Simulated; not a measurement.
## 27Al NMR of the central transition in AlHO₂

Cell: a structure deposited in the COD, taken as it stands.

```cif
data_AlHO2
_symmetry_space_group_name_H-M 'Pnma'
_symmetry_Int_Tables_number 62
_cell_length_a 9.3900
_cell_length_b 2.8330
_cell_length_c 4.3740
_cell_angle_alpha 90.000
_cell_angle_beta 90.000
_cell_angle_gamma 90.000
loop_
_atom_site_label
_atom_site_type_symbol
_atom_site_symmetry_multiplicity
_atom_site_Wyckoff_symbol
_atom_site_fract_x
_atom_site_fract_y
_atom_site_fract_z
Al Al 4 c 0.8558 0.2500 0.0452
H H 4 c 0.1000 0.2500 0.4000
O9 O 4 c 0.1994 0.2500 0.7104
O13 O 4 c 0.0536 0.2500 0.1990
```

One atom of each set is listed.

Computed with an electronic-structure code: DFT, PBE, plane waves and PAW, scalar-relativistic, 420 eV cutoff, Γ-centred 3×8×6 k-points, Fermi–Dirac smearing 0.02 eV.

27Al has I = 5/2 and Q = 146.6 mb (Pyykkö 2018); at 7.05 T its Larmor frequency is ν₀ = 78.3 MHz. Only the quadrupole interaction is simulated: positions count from each site's isotropic chemical shift, and J coupling is left out, as are shift anisotropy and dipolar coupling, which fast spinning averages.

Simulated pattern of one Al site (fast magic-angle spinning, Gaussian broadening 0.08 kHz):

(offset (kHz), height): (-2.005, 0), (-1.952, 1), (-1.898, 4), (-1.845, 8), (-1.792, 9), (-1.738, 9), (-1.685, 9), (-1.631, 10), (-1.578, 16), (-1.525, 24), (-1.471, 27), (-1.418, 28), (-1.364, 30), (-1.311, 32), (-1.258, 34), (-1.204, 37), (-1.151, 41), (-1.097, 53), (-1.044, 89), (-0.991, 100), (-0.937, 82), (-0.884, 74), (-0.830, 72), (-0.777, 74), (-0.724, 80), (-0.670, 93), (-0.617, 88), (-0.563, 72), (-0.510, 62), (-0.456, 56), (-0.403, 52), (-0.350, 48), (-0.296, 45), (-0.243, 43), (-0.189, 41), (-0.136, 39), (-0.083, 32), (-0.029, 13), (0.024, 1), (0.078, 0)

Question: Which |C_Q| and η does the pattern imply?

Answer: The pattern spans 1.86 kHz before broadening and its centre of gravity is at -0.802 kHz, which fixes P_Q; the places of the horns and steps fix η. That gives P_Q = 3.23 MHz, |C_Q| = 3.06 MHz and η = 0.59. The sign of C_Q can't be read from the pattern.

At this cell the PBE pressure is 10 GPa, so with PBE the cell would grow if it were relaxed. The entry's cell may itself be off. The largest force is 1.2 eV/Å, so the atoms aren't at the calculated equilibrium and relaxing them would move these values.

Hardware: 1 thread of Arm Neoverse V2 (aarch64; 8 cores open to the job, memory cap 2.5 GiB, no GPU), a shared host with a load of 0.4 a core. Wall time 15 s, CPU time 15 s, peak memory 0.45 GiB.
